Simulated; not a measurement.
This script for a band structure of PIr2, space group Fm-3m with the program through its Python package holds a mistake.

`run_bands.py`:
```python
"""Band structure of PIr2."""

import warnings

import dft as az
import matplotlib.pyplot as plt
import numpy as np

config = {
    "cutoff_ev": 650,
    "smearing": "Fermi-Dirac",
    "width_ev": 0.15,
    "n_empty": 6,
}


def main() -> None:
    pir2 = (
        az.Lattice.of((0.0, 2.7675, 2.7675), (2.7675, 0.0, 2.7675), (2.7675, 2.7675, 0.0))
        .atom("P", (0.0, 0.0, 0.0))
        .atom("Ir", (0.25, 0.25, 0.25))
        .atom("Ir", (0.75, 0.75, 0.75))
    )

    # vertices of the path, as fractions of the reciprocal vectors
    path = [
        ("K", (0.375, 0.375, 0.75)),
        ("G", (0.0, 0.0, 0.0)),
        ("L", (0.5, 0.5, 0.5)),
        ("W", (0.5, 0.25, 0.75)),
        ("X", (0.5, 0.0, 0.5)),
    ]
    job = pir2.calculation()
    job = job.functional(az.Functional.R2SCAN)
    job = job.basis(config["cutoff_ev"])
    job.kpoints(8, center="gamma")
    job = job.occupations(config["smearing"], width=config["width_ev"])
    job = job.band_structure([point for _, point in path], intervals=8)
    job = job.scf(extra_bands=config["n_empty"])
    with warnings.catch_warnings(record=True) as caught:
        warnings.simplefilter("always")
        done = job.run()
    print("warnings raised:", sorted(w.category.__name__ for w in caught) or "none")
    rep = done.report

    print("%-22s %14.5f eV" % ("F = E - TS", rep["free_energy_ev"]))
    print("%-22s %14.5f eV" % ("E", rep["internal_energy_ev"]))
    print("%-22s %14.5f eV" % ("Harris-Foulkes", rep["harris_foulkes_ev"]))
    print("%-22s %14.5f eV" % ("Fermi level", rep["fermi_energy_ev"]))

    bands = done.band_structure()
    fermi = bands.fermi_energy_ev
    print(f"zero of the bands: {fermi:.3f} eV, the Fermi level found on the SCF mesh")
    reciprocal = 2 * np.pi * np.linalg.inv(done.lattice.cell_ang).T
    steps = np.linalg.norm(np.diff(bands.kpoints_frac @ reciprocal, axis=0), axis=1)
    distance = np.concatenate([[0], np.cumsum(steps)])
    fig, ax = plt.subplots(figsize=(5, 4))
    for channel, colour in zip(bands.channels, ("C0", "C3")):
        ax.plot(distance, channel.eigenvalues_ev - fermi, colour, lw=1)
    ax.set_xticks(distance[::8], [label for label, _ in path])
    ax.set(ylim=(-8, 8), ylabel="E - E_F (eV)", xlim=(0, distance[-1]))
    ax.grid(axis="x")
    fig.savefig("bands.png", dpi=100)
    first = bands.channels[0].eigenvalues_ev - fermi
    near = np.argsort(np.abs(first.mean(axis=0)))[:4]
    for band in sorted(near):
        print(f"band {band + 1}: {first[:, band].min():.3f} to {first[:, band].max():.3f} eV")


if __name__ == "__main__":
    main()
```

Running `python run_bands.py` prints:
```text
Traceback (most recent call last):
  File "run_bands.py", line 71, in <module>
    main()
    ~~~~^^
  File "run_bands.py", line 42, in main
    done = job.run()
  ...
dft.errors.InputError: no k-points: add .kpoints(mesh), or .kpoints with spacing=, density= or length=, or points= for k-points listed one by one  [kpoints.mp_grid]
```
(Library frames cut from the traceback.)

Find the fault and give the corrected script.

The fault: each step returns a new calculation, and this one's result is thrown away. The correction:

```diff
--- before
+++ after
@@ -35,3 +35,3 @@
     job = job.basis(config["cutoff_ev"])
-    job.kpoints(8, center="gamma")
+    job = job.kpoints(8, center="gamma")
     job = job.occupations(config["smearing"], width=config["width_ev"])
```

After the fix:

```console
$ python run_bands.py
warnings raised: none
F = E - TS               -24658.06490 eV
E                        -24657.99805 eV
Harris-Foulkes           -24658.06490 eV
Fermi level                  20.65047 eV
zero of the bands: 20.650 eV, the Fermi level found on the SCF mesh
band 17: -3.052 to -0.729 eV
band 18: -2.839 to 0.941 eV
band 19: -2.775 to 1.673 eV
band 20: -2.689 to 1.960 eV
```

Notes:
- Absolute energies stand on the zero of these potentials, so only differences at equal settings mean something. A total without «per atom» is that of the cell as typed.
- The computed bands are complete only to about 5.1 eV above the Fermi level.
- For a metal this k-point mesh is coarse: on a finer one energies can move by several to tens of meV an atom and pressures by half a GPa or more, differences at one mesh by less.
- An absolute Fermi energy rests on an arbitrary zero of the periodic potential and has no direct meaning.
- The smearing is wide enough that free energy and stress hold a thermal part of the electrons.
- Of the deposited cell: the entry's cell lengths or inner coordinates differ somewhat from later room-temperature determinations.
- The starting cell is as deposited in a crystallographic database; the results hold for this polymorph, which needn't be the stable one.
- Levels are Kohn-Sham eigenvalues on this mesh, without spin-orbit coupling.
- Timing: 9.9 s on 1 thread of Arm Neoverse V1 (shared host), peak memory 0.58 GiB.
